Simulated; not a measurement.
**Debugging a calculation of Ti₂O₃**

The input below was meant for crystalline Ti₂O₃, with PBE, plane waves and PAW.

```yaml
crystal:
  lattice:
    - [2.5745011249, 1.4863889175, 4.54733]
    - [-2.5745011249, 1.4863889175, 4.54733]
    - [0.0, -2.972777835, 4.54733]
  atoms:
    - { symbol: Ti, position: [0.845, 0.845, 0.845] }
    - { symbol: Ti, position: [0.655, 0.655, 0.655] }
    - { symbol: Ti, position: [0.75, 0.067, 0.433] }
    - { symbol: Ti, position: [0.345, 0.345, 0.345] }
    - { symbol: O, position: [0.067, 0.433, 0.75] }
    - { symbol: O, position: [0.155, 0.155, 0.155] }
    - { symbol: O, position: [0.433, 0.75, 0.067] }
    - { symbol: O, position: [0.933, 0.567, 0.25] }
    - { symbol: O, position: [0.25, 0.933, 0.567] }
    - { symbol: O, position: [0.567, 0.25, 0.933] }
basis:
  ecutwfc: 420
kpoints:
  mp_grid: { grid: [12, 12, 12] }
hamiltonian:
  xc: pbe
scf:
  occupations: { method: gaussian, width: 0.1 }
  max_iter: 90
output:
  forces: true
  stress: true
  eigenvalues: true
```

Command:

```bash
dft run input.yaml --threads 2 --pin off --max-ram 5120MiB --backend cpu --events-out ev --progress --plain --runs-dir out
```

From the log (HF is the Harris–Foulkes energy, dr2 the density residual in eV):

```text
Pseudopotential: Ti, paw, valence charge 12, recommended cutoff 420 eV (normal)
Pseudopotential: O, paw, valence charge 6, recommended cutoff 420 eV (normal)
Crystal: 10 atoms, lattice volume = 104.408 Å³
Basis set: ecut = 420 eV, 2019 PW (Γ), exchange–correlation on 80×80×80 points (8 copies of the dense FFT grid, shifted against one another)
Bands: 52, of which v1, the nominal top of the filled ones, is band 42 counted from 1 (41 counted from 0)
Symmetry: 1 space group operations
Space group: P1 (ITA 1), of the structure as read, at distance tolerance 4.7e-5 Å
k-points: 868 of 1728 (time reversal used)
Initial density: superposition of atomic densities, corrected by the library's trained network
SCF iter   1: HF=-13399.580458 eV  Δρ=2.73e-2  dr2=7.83e-1
SCF iter   2: HF=-13399.490740 eV  Δρ=1.17e-2  dr2=1.42e-1
SCF iter   3: HF=-13399.473961 eV  Δρ=2.85e-3  dr2=1.02e-2
SCF iter   4: HF=-13399.473377 eV  Δρ=7.96e-4  dr2=1.05e-3
   ...
SCF iter   7: HF=-13399.473273 eV  Δρ=4.11e-5  dr2=2.15e-6
SCF iter   8: HF=-13399.473273 eV  Δρ=1.51e-5  dr2=2.79e-7
SCF iter   9: F=-13399.473273 eV  HF=-13399.473273 eV  Δρ=5.01e-6  dr2=3.72e-8
SCF 1 converged in 9 iterations: F = -13399.473273 eV  dr2 = 3.72e-8
SCF converged after 9 iterations
Free energy (F): -13399.473273 eV
E sigma→0 (E₀):  -13399.457730 eV
Entropy (-TS):   -0.031086 eV (-3.109 meV/atom)
Fermi energy:    11.881565 eV
--- Forces (eV/Å), atoms counted from 1 ---
  atom   1  Ti     1.95659661    -3.10576277     3.37063489
  atom   2  Ti     1.25948935    -3.51311887    -3.56768590
  atom   3  Ti     0.86832878     6.56190916     2.50662390
  atom   4  Ti    -3.93186216    -0.04862279    -2.81573215
  atom   5  O     -1.26668032     1.36032905    -0.08555916
  atom   6  O     -2.26729853    -3.12618674    -3.54902313
  atom   7  O      3.17727610     0.23739381    -0.96393702
  atom   8  O     -1.79748314    -0.09702041     1.86146614
  atom   9  O      0.67039979    -1.00649113     1.77151015
  atom  10  O      1.33116375     2.73744732     1.47169867
--- Stress (GPa, compression-positive) ---
       14.478230      -9.270070       6.444362
       -9.270070       8.472199      -3.554132
        6.444365      -3.554133      15.570416
  P = ⅓ Tr σ = 12.8403 GPa (128.403 kbar)
```

Question: The run finished without an error. What is wrong all the same?

Answer: The fault is two atoms' positions swapped. Two unlike atoms sit on each other's sites. The cure is the atoms on their own sites.

Mended input, as a difference (which also takes the iteration limit of the reference run):

```diff
 crystal:
   atoms:
-    - { symbol: Ti, position: [0.75, 0.067, 0.433] }
+    - { symbol: Ti, position: [0.155, 0.155, 0.155] }
-    - { symbol: O, position: [0.155, 0.155, 0.155] }
+    - { symbol: O, position: [0.75, 0.067, 0.433] }
 scf:
-  max_iter: 90
```

Result of the mended run: a pressure of 1.08 GPa, a largest force of 0.205 eV/Å, no gap. The faulty run's energy lay 1.78 eV per atom higher.

The mended run took 35 s on 2 threads of Intel(R) Xeon(R) Processor @ 2.70GHz, with other jobs on the host, peak memory 0.93 GiB.